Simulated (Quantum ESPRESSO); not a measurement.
## SiTe2 under changes of volume

One of the cells (29.516 Å³/atom); the others are scaled copies at fixed shape and fractional positions:

```xyz
3
Lattice="3.8005 0.0000 0.0000 -1.9002 3.2913 0.0000 0.0000 0.0000 7.0791" Properties=species:S:1:pos:R:3 pbc="T T T"
Te    1.9002    1.0971    1.6041
Te    0.0000    2.1942    5.4750
Si    0.0000    0.0000    0.0000
```

The cell comes from a database or a generator and needn't be the stable form of this composition.

```yaml
Program: Quantum ESPRESSO 7.5
Functional: PBEsol
Potentials_or_basis: GBRV 1.5 PBEsol
Cutoff: 612 eV
Density_cutoff: 4898 eV
k_mesh: 8 × 8 × 4
Occupations: fermi-dirac, width 0.05 eV
Spin: no spin polarisation
```

```tsv
volume (Å³/atom)	energy over the lowest point (meV/atom)	pressure (GPa)
27.745	6.80	2.3
28.336	0.99	0.9
28.926	0.00	-0.3
29.516	?	?
30.107	10.42	-2.4
30.697	20.95	-3.3
31.287	34.50	-4.0
```

Q: What does the run at 29.516 Å³/atom give?

A: Energy over the lowest point 3.30 meV/atom; pressure -1.4 GPa.

Worked out: A Birch-Murnaghan fit of order 3 (a polynomial in V^(-2/3)) to the other rows has its minimum at 28.76 Å³/atom with B0 = V·E''(V) = 59 GPa and B' = 4.6 at fixed shape and positions, which overstates the stiffness. It gives 3.29 meV/atom at 29.516 Å³/atom, against the run's 3.30, and -dE/dV = -1.4 GPa, against -1.4.

Energies are extrapolated to zero smearing.

Caveats: this functional lacks dispersion, which binds the layers, so the pressure and a relaxed spacing across them are unreliable.

Cost: 7 timed runs behind this (PBEsol single point; inputs of 3 atoms) took 14 to 15 s of wall time each (median 14 s), on 2 MPI ranks of Intel Xeon Platinum 8488C (Sapphire Rapids). Launch command: `OMP_NUM_THREADS=1 mpirun -n 2 pw.x -nk 2 -in pw.in > pw.out`. The hosts were shared with other jobs, which can slow a run.
